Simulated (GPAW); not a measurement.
Set up this calculation in GPAW 26.7.0, as an ASE script.

| Quantity | Value |
| --- | --- |
| Task | equation of state |
| Functional | PBE |
| Potentials or basis | GPAW PAW data sets (gpaw-data 1.2.1) |
| Cutoff | 800 eV |
| Basis | pw |
| k mesh | 8 × 8 × 8 |
| Occupations | fermi-dirac, width 0.05 eV |
| Spin | no spin polarisation |
| Maxiter | 150 |
| Eos scales | [0.94, 0.96, 0.98, 1.0, 1.02, 1.04, 1.06] |

The structure of LuSe lies in POSCAR:

```
LuSe
1.0
    0.0000000000      2.7880000000      2.7880000000
    2.7880000000      0.0000000000      2.7880000000
    2.7880000000      2.7880000000      0.0000000000
Lu Se
1 1
Direct
    0.0000000000      0.0000000000      0.0000000000
    0.5000000000      0.5000000000      0.5000000000
```

The input as run:

run.py

```python
from ase.eos import EquationOfState
from ase.io import Trajectory, read
from ase.units import GPa
from gpaw import GPAW, PW

atoms = read('POSCAR')

traj = Trajectory('eos.traj', 'w')
volumes, energies = [], []
for x in [0.94, 0.96, 0.98, 1.0, 1.02, 1.04, 1.06]:
    a = atoms.copy()
    a.set_cell(atoms.cell * x**(1 / 3), scale_atoms=True)
    calc = GPAW(mode=PW(800),
                xc='PBE',
                kpts={'size': (8, 8, 8), 'gamma': True},
                occupations={'name': 'fermi-dirac', 'width': 0.05},
                nbands=30,
                convergence={'density': 1e-05, 'energy': 1e-05},
                maxiter=150,
                txt=f'eos-{x:.2f}.txt')
    a.calc = calc
    energies.append(a.get_potential_energy(force_consistent=True))
    volumes.append(a.get_volume())
    p = -a.get_stress()[:3].mean() / GPa
    calc.write(f'eos-{x:.2f}.gpw')
    traj.write(a)
    print(f'{x:.2f} {volumes[-1]:10.4f} A^3 {energies[-1]:14.6f} eV {p:9.3f} GPa', flush=True)

v0, e0, B = EquationOfState(volumes, energies, eos='birchmurnaghan').fit()
print(f'V0 = {v0:.4f} A^3, E0 = {e0:.6f} eV, B0 = {B / GPa:.2f} GPa')
```

Potentials or basis: GPAW PAW data sets (gpaw-data 1.2.1), pw.

Command:

```bash
$ OMP_NUM_THREADS=1 python run.py
```

It gave:

The equilibrium volume is 22.49 Å³/atom, the bulk modulus is 82 GPa and the pressure derivative of the bulk modulus is 4.8.

Caveat: one-centre terms of the f shell are cut off.

Run time: 4 min on 1 thread of Intel(R) Xeon(R) Platinum 8488C (Sapphire Rapids), on a shared host, peak memory 0.44 GiB.
